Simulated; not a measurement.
# CoTe (P6_3/mmc): equation of state

Aim: energy against volume of CoTe in PBE, for its equilibrium volume and stiffness.

Program: an electronic-structure code. These are calculated values, not measurements. Logs are shortened: lines on timing, memory, paths and dates and some standing lists are left out, and cuts for length are marked.

### 1 The crystal as given

It takes space group P6_3/mmc (No. 194, hexagonal). The conventional cell has a = 3.886 Å, b = 3.886 Å, c = 5.360 Å, α = 90.00°, β = 90.00°, γ = 120.00°. Te (site symmetry -6m2) has 6 Co at 2.61 Å as nearest neighbours. Co (site symmetry -3m) has 6 Te at 2.61 Å and 2 Co at 2.68 Å as nearest neighbours.

### 2 Equation of state, PBE, collinear spin, ferromagnetic start

Potentials or basis: all-electron LAPW, scalar-relativistic.

This step only gathers the single runs of the series.

What came out:

```yaml
Equilibrium_volume: 17.56 Å³/atom
Bulk_modulus_at_fixed_shape_and_positions: 113 GPa
Pressure_derivative_of_the_bulk_modulus: 5.4
```

Energy against volume, from the lowest point:
```
volume (Å³/atom)  energy (meV/atom)
          16.473              27.17
          16.823              11.93
          17.174               3.12
          17.524               0.00
          17.875               1.90
          18.225               8.17
          18.576              18.33
```

Caveat: the cell was scaled at fixed shape and fractional positions, which overstates the stiffness of a crystal with free parameters, most of all of layers and chains; the starting moments weren't kept.

Cost: the PBE equation of state behind this (4 atoms in its input) took 6.2 min (wall time) on 4 threads of Intel Xeon at 2.5 GHz (Skylake/Cascade Lake). The host was shared, and the program was a development build.
